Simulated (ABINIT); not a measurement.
# TlCl (Fm-3m) in ABINIT: reference runs

Aim: a first look at TlCl with PBE, on the cell as given and on a disturbed one.

Everything below comes from runs of ABINIT 10.8.3 (patched build). Logs are shortened: lines on timing, memory, paths and dates and some standing lists are left out, and cuts for length are marked. The log counts tension as positive stress, the text compression.

### Step 1. The crystal as given

It takes space group Fm-3m (No. 225, cubic). Conventional cell: a = 6.439 Å, b = 6.439 Å, c = 6.439 Å, α = 90.00°, β = 90.00°, γ = 90.00°. Tl (site symmetry m-3m) has 6 Cl at 3.22 Å as nearest neighbours. Cl (site symmetry m-3m) has 6 Tl at 3.22 Å as nearest neighbours.

The cell comes from a database or a generator and needn't be the stable form of this composition.

### Step 2. Single point, PBE

The input, run.abi:

```
pp_dirpath "./"
pseudos "Tl.GGA_PBE-JTH.xml, Cl.GGA_PBE-JTH.xml"

structure "poscar:POSCAR"
natom 2

ecut 680.284656 eV
pawecutdg 47.0

kptopt 1
ngkpt 7 7 7
nshiftk 1
shiftk 0.0 0.0 0.0

ixc 11

nband 14
occopt 3
tsmear 0.00183747

nstep 100
tolvrs 1.0e-9

iomode 3
prtwf 0
prteig 0
prtebands 0
enunit 2
prtden 1
prtvha 1
prtvclmb 1
prtpot 1
```

The input, POSCAR:

```
TlCl
1.0
    0.0000000000      3.2195507644      3.2195507644
    3.2195507644      0.0000000000      3.2195507644
    3.2195507644      3.2195507644      0.0000000000
Tl Cl
1 1
Direct
    0.0000000000      0.0000000000      0.0000000000  Tl
    0.5000000000      0.5000000000      0.5000000000  Cl
```

Potentials or basis: JTH PAW PBE v2.0.

Command:

```
abinit run.abi > log 2>&1
```

run.abo:

```text
.Version 10.8.3 of ABINIT
 Symmetries : space group Fm -3 m (#225); Bravais cF (face-center cubic)
================================================================================
 Values of the parameters that define the memory need of the present run
     intxc =       0    ionmov =       0      iscf =      17    lmnmax =      18
     lnmax =       6     mgfft =      40  mpssoang =       3    mqgrid =    3001
     natom =       2  nloc_mem =       2    nspden =       1   nspinor =       1
    nsppol =       1      nsym =      48    n1xccc =       1    ntypat =       2
    occopt =       3   xclevel =       2
       mpw =        2705          nfft =       64000          nkpt =          20
 PAW method is used; the additional fine FFT grid is defined by:
   mgfftf=        54    nfftf =    157464
================================================================================
================================================================================

--------------------------------------------------------------------------------
------------- Echo of variables that govern the present computation ------------
--------------------------------------------------------------------------------
 -outvars: echo values of preprocessed input variables --------
            acell      1.0000000000E+00  1.0000000000E+00  1.0000000000E+00 Bohr
              amu      2.04383300E+02  3.54527000E+01
             ecut      2.50000000E+01 Hartree
           enunit           2
              ixc          11
         kptrlatt        7    0    0      0    7    0      0    0    7
          kptrlen      6.02292122E+01
            natom           2
            nband          14
            ngfft          40      40      40
          ngfftdg          54      54      54
             nkpt          20
            nstep         100
             nsym          48
           ntypat           2
           occopt           3
        pawecutdg      4.70000000E+01 Hartree
         pawxcdev           0
        prtebands           0
           prteig           0
           prtpot           1
         prtvclmb           1
           prtvha           1
            prtwf           0
            rprim      0.0000000000E+00  6.0840691932E+00  6.0840691932E+00
                       6.0840691932E+00  0.0000000000E+00  6.0840691932E+00
                       6.0840691932E+00  6.0840691932E+00  0.0000000000E+00
          spgroup         225
           tolvrs      1.00000000E-09
           tsmear      1.83747000E-03 Hartree
            typat      1  2
           useylm           1
           xangst      0.0000000000E+00  0.0000000000E+00  0.0000000000E+00
                       3.2195507644E+00  3.2195507644E+00  3.2195507644E+00
            xcart      0.0000000000E+00  0.0000000000E+00  0.0000000000E+00
                       6.0840691932E+00  6.0840691932E+00  6.0840691932E+00
             xred      0.0000000000E+00  0.0000000000E+00  0.0000000000E+00
                       5.0000000000E-01  5.0000000000E-01  5.0000000000E-01
            znucl       81.00000   17.00000

================================================================================

 chkinp: Checking input parameters for consistency.

================================================================================
== DATASET  1 ==================================================================

--- !DatasetInfo
iteration_state: {dtset: 1, }
dimensions: {natom: 2, nkpt: 20, mband: 14, nsppol: 1, nspinor: 1, nspden: 1, mpw: 2705, }
cutoff_energies: {ecut:  25.0, pawecutdg:  47.0, }
electrons: {nelect:   2.00000000E+01, charge:   0.00000000E+00, occopt:   3.00000000E+00, tsmear:   1.83747000E-03, }
meta: {optdriver: 0, ionmov: 0, optcell: 0, iscf: 17, paral_kgb: 0, }
...

 Exchange-correlation functional for the present dataset will be:
  GGA: Perdew-Burke-Ernzerhof functional - ixc=11
  J.P.Perdew, K.Burke, M.Ernzerhof, PRL 77, 3865 (1996)

 Real(R)+Recip(G) space primitive vectors, cartesian coordinates (Bohr,Bohr^-1):
 R(1)=  0.0000000  6.0840692  6.0840692  G(1)= -0.0821818  0.0821818  0.0821818
 R(2)=  6.0840692  0.0000000  6.0840692  G(2)=  0.0821818 -0.0821818  0.0821818
 R(3)=  6.0840692  6.0840692  0.0000000  G(3)=  0.0821818  0.0821818 -0.0821818
 Unit cell volume ucvol=  4.5041457E+02 bohr^3
 Angles (23,13,12)=  6.00000000E+01  6.00000000E+01  6.00000000E+01 degrees

 Coarse grid specifications (used for wave-functions):

 getcut: wavevector=  0.0000  0.0000  0.0000  ngfft=  40  40  40
         ecut(hartree)=     25.000   => boxcut(ratio)=   2.06545

 Fine grid specifications (used for densities):

 getcut: wavevector=  0.0000  0.0000  0.0000  ngfft=  54  54  54
         ecut(hartree)=     47.000   => boxcut(ratio)=   2.03432

--- Pseudopotential description ------------------------------------------------
- pspini: atom type   1  psp file is ./Tl.GGA_PBE-JTH.xml
 Pseudopotential format is: paw10
 basis_size (lnmax)=  6 (lmn_size= 18), orbitals=   0   0   1   1   2   2
 Spheres core radius: rc_sph= 2.41559714
 Shapefunction is BESSEL type: shapef(r,l)=aa(1,l)*jl(q(1,l)*r)+aa(2,l)*jl(q(2,l)*r)
 Radius for shape functions =  2.01775809
 Compensation charge density is not taken into account in XC energy/potential

- pspini: atom type   2  psp file is ./Cl.GGA_PBE-JTH.xml
 Pseudopotential format is: paw10
 basis_size (lnmax)=  4 (lmn_size=  8), orbitals=   0   0   1   1
 Spheres core radius: rc_sph= 1.80364889
 Shapefunction is SIN type: shapef(r)=[sin(pi*r/rshp)/(pi*r/rshp)]**2
 Radius for shape functions =  1.25423680
 Compensation charge density is not taken into account in XC energy/potential

   5.47132859E+02                                ecore*ucvol(ha*bohr**3)
--------------------------------------------------------------------------------

[... 7 lines left out ...]

     iter   Etot(hartree)      deltaE(h)  residm     nres2
 ETOT  1  -65.479620812962    -6.548E+01 2.157E+00 7.642E+00
 ETOT  2  -66.484299328563    -1.005E+00 2.811E-01 1.386E+01
 ETOT  3  -66.448476912242     3.582E-02 3.828E-02 4.207E+00
 ETOT  4  -66.436157534098     1.232E-02 1.403E-02 3.196E-01
 ETOT  5  -66.437148569085    -9.910E-04 3.241E-03 2.791E-01
 ETOT  6  -66.437123022489     2.555E-05 1.815E-03 2.850E-01
 ETOT  7  -66.436389839028     7.332E-04 4.210E-04 1.665E-03
 ETOT  8  -66.436448988122    -5.915E-05 2.293E-04 1.037E-03
 ETOT  9  -66.436454802742    -5.815E-06 4.830E-04 2.504E-04
 ETOT 10  -66.436455382862    -5.801E-07 1.129E-04 6.340E-05
 ETOT 11  -66.436455445740    -6.288E-08 7.691E-05 2.139E-05
 ETOT 12  -66.436455477049    -3.131E-08 1.011E-04 1.156E-05
 ETOT 13  -66.436455463595     1.345E-08 4.899E-05 1.594E-07
 ETOT 14  -66.436455465063    -1.468E-09 7.534E-05 1.535E-07
 ETOT 15  -66.436455464998     6.511E-11 3.736E-05 3.783E-08
 ETOT 16  -66.436455464954     4.412E-11 4.790E-05 3.337E-10

 At SCF step   16       nres2   =  3.34E-10 < tolvrs=  1.00E-09 =>converged.

 Cartesian components of stress tensor (hartree/bohr^3)
  sigma(1 1)= -2.13777476E-05  sigma(3 2)=  0.00000000E+00
  sigma(2 2)= -2.13777476E-05  sigma(3 1)=  0.00000000E+00
  sigma(3 3)= -2.13777476E-05  sigma(2 1)=  0.00000000E+00

--- !ResultsGS
iteration_state: {dtset: 1, }
comment   : Summary of ground state results
lattice_vectors:
- [  0.0000000,   6.0840692,   6.0840692, ]
- [  6.0840692,   0.0000000,   6.0840692, ]
- [  6.0840692,   6.0840692,   0.0000000, ]
lattice_lengths: [   8.60417,    8.60417,    8.60417, ]
lattice_angles: [ 60.000,  60.000,  60.000, ] # degrees, (23, 13, 12)
lattice_volume:   4.5041457E+02
convergence: {deltae:  4.412E-11, res2:  3.337E-10, residm:  4.790E-05, diffor: null, }
etotal    :  -6.64364555E+01
entropy   :   0.00000000E+00
fermie    :   1.10874522E-01
cartesian_stress_tensor: # hartree/bohr^3
- [ -2.13777476E-05,   0.00000000E+00,   0.00000000E+00, ]
- [  0.00000000E+00,  -2.13777476E-05,   0.00000000E+00, ]
- [  0.00000000E+00,   0.00000000E+00,  -2.13777476E-05, ]
pressure_GPa:   6.2896E-01
xred      :
- [  0.0000E+00,   0.0000E+00,   0.0000E+00, Tl]
- [  5.0000E-01,   5.0000E-01,   5.0000E-01, Cl]
cartesian_forces: # hartree/bohr
- [ -0.00000000E+00,  -0.00000000E+00,  -0.00000000E+00, ]
[... 5 lines left out ...]
 ------------------------------------------------
 Atom  Sphere_radius  Integrated_density
    1        2.41560         10.68544133
    2        1.80365          4.33512124

================================================================================

 ----iterations are completed or convergence reached----

 Mean square residual over all n,k,spin=   17.119E-08; max=  47.900E-06
 reduced coordinates (array xred) for    2 atoms
       0.000000000000      0.000000000000      0.000000000000
       0.500000000000      0.500000000000      0.500000000000
 rms dE/dt=  0.0000E+00; max dE/dt=  0.0000E+00; dE/dt below (all hartree)
    1       0.000000000000      0.000000000000      0.000000000000
    2       0.000000000000      0.000000000000      0.000000000000

 cartesian coordinates (angstrom) at end:
    1      0.00000000000000     0.00000000000000     0.00000000000000
    2      3.21955076440000     3.21955076440000     3.21955076440000

 cartesian forces (hartree/bohr) at end:
[... 6 lines left out ...]
    2     -0.00000000000000    -0.00000000000000    -0.00000000000000
 frms,max,avg= 0.0000000E+00 0.0000000E+00   0.000E+00  0.000E+00  0.000E+00 e/A
 length scales=  1.000000000000  1.000000000000  1.000000000000 bohr
              =  0.529177210544  0.529177210544  0.529177210544 angstroms
 Fermi (or HOMO) energy (hartree) =   0.11087   Average Vxc (hartree)=  -0.29063
 Eigenvalues (hartree) for nkpt=  20  k points:
 kpt#   1, nband= 14, wtk=  0.00292, kpt=  0.0000  0.0000  0.0000 (reduced coord)
  -0.44170   -0.29254   -0.29254   -0.29254   -0.29170   -0.29170   -0.08093   -0.00084
  -0.00084   -0.00084    0.32040    0.32040    0.32040    0.39428
      occupation numbers for kpt#   1
   2.00000    2.00000    2.00000    2.00000    2.00000    2.00000    2.00000    2.00000
   2.00000    2.00000    0.00000    0.00000    0.00000    0.00000
 prteigrs : prtvol=0 or 1, do not print more k-points.

 Fermi (or HOMO) energy (eV) =   3.01705   Average Vxc (eV)=  -7.90832
 Eigenvalues (   eV  ) for nkpt=  20  k points:
 kpt#   1, nband= 14, wtk=  0.00292, kpt=  0.0000  0.0000  0.0000 (reduced coord)
 -12.01918   -7.96053   -7.96053   -7.96053   -7.93745   -7.93745   -2.20234   -0.02293
  -0.02293   -0.02293    8.71839    8.71839    8.71839   10.72894
 prteigrs : prtvol=0 or 1, do not print more k-points.

--- !EnergyTerms
iteration_state     : {dtset: 1, }
comment             : Components of total free energy in Hartree
kinetic             :  1.15742302256132E+01
hartree             :  2.08480693345000E+01
xc                  : -7.08473224790314E+00
Ewald energy        : -4.92199907318252E+01
psp_core            :  1.21473170996897E+00
local_psp           : -6.64353702170498E+01
PAW spherical_terms :  2.26666013337616E+01
internal            : -6.64364605929344E+01
'-kT*entropy'       : -6.72884483007528E-15
total_energy        : -6.64364605929344E+01
total_energy_eV     : -1.80782819001023E+03
...

--- !EnergyTermsDC
iteration_state     : {dtset: 1, }
comment             : '"Double-counting" decomposition of free energy'
band_energy         : -3.96576192111842E+00
Ewald energy        : -4.92199907318252E+01
psp_core            :  1.21473170996897E+00
xc_dc               : -2.06219592621351E+01
PAW spherical_terms :  6.15652474015593E+00
internal            : -6.64364554649538E+01
'-kT*entropy'       : -6.72884483007528E-15
total_energy_dc     : -6.64364554649538E+01
total_energy_dc_eV  : -1.80782805047077E+03
...

--- !EnergyTermsWithPAWCore
iteration_state     : {dtset: 1, }
comment             : 'Components of total free energy, including PAW core contributions'
Total energy        : -2.07076009616372E+04
Total energy DC     : -2.07076009565093E+04
Total energy (eV)   : -5.63482527994759E+05
Total energy DC (eV): -5.63482527855219E+05
...

 Cartesian components of stress tensor (hartree/bohr^3)
  sigma(1 1)= -2.13777476E-05  sigma(3 2)=  0.00000000E+00
  sigma(2 2)= -2.13777476E-05  sigma(3 1)=  0.00000000E+00
  sigma(3 3)= -2.13777476E-05  sigma(2 1)=  0.00000000E+00

-Cartesian components of stress tensor (GPa)         [Pressure=  6.2896E-01 GPa]
- sigma(1 1)= -6.28955048E-01  sigma(3 2)=  0.00000000E+00
- sigma(2 2)= -6.28955048E-01  sigma(3 1)=  0.00000000E+00
- sigma(3 3)= -6.28955048E-01  sigma(2 1)=  0.00000000E+00

== END DATASET(S) ==============================================================
================================================================================

 -outvars: echo values of variables after computation  --------
            acell      1.0000000000E+00  1.0000000000E+00  1.0000000000E+00 Bohr
           etotal     -6.6436455465E+01
            fcart     -0.0000000000E+00 -0.0000000000E+00 -0.0000000000E+00
                      -0.0000000000E+00 -0.0000000000E+00 -0.0000000000E+00
            rprim      0.0000000000E+00  6.0840691932E+00  6.0840691932E+00
                       6.0840691932E+00  0.0000000000E+00  6.0840691932E+00
                       6.0840691932E+00  6.0840691932E+00  0.0000000000E+00
           strten     -2.1377747550E-05 -2.1377747550E-05 -2.1377747550E-05
                       0.0000000000E+00  0.0000000000E+00  0.0000000000E+00
           xangst      0.0000000000E+00  0.0000000000E+00  0.0000000000E+00
                       3.2195507644E+00  3.2195507644E+00  3.2195507644E+00
             xred      0.0000000000E+00  0.0000000000E+00  0.0000000000E+00
                       5.0000000000E-01  5.0000000000E-01  5.0000000000E-01
 Calculation completed.
```

It took 27 s on 1 thread of Intel Xeon 6975P-C (Granite Rapids), shared host; peak memory 0.15 GiB.

What came out:

```yaml
Free_energy: -1807.8281 eV
Pressure: 0.6 GPa
Band_gap_on_the_k_mesh: 2.72 eV, direct
Valence_electrons_inside_the_program's_atomic_spheres: Tl 10.69; Cl 4.34
```

Levels at points of the mesh, in eV from the valence-band top:
| k point | band 6 | band 7 | band 8 | band 9 | band 10 | band 11 | band 12 | band 13 | band 14 |
| --- | --- | --- | --- | --- | --- | --- | --- | --- | --- |
| (0.00, 0.00, 0.00) | -9.63 | -3.89 | -1.71 | -1.71 | -1.71 | 7.03 | 7.03 | 7.03 | 9.04 |

Caveat: spin-orbit coupling is left out, which as a rule narrows the gap of such compounds by several tenths of an eV; an odd mesh through Γ misses points on the zone boundary, where band edges often lie.

(Part 1 of 2 ends here.)
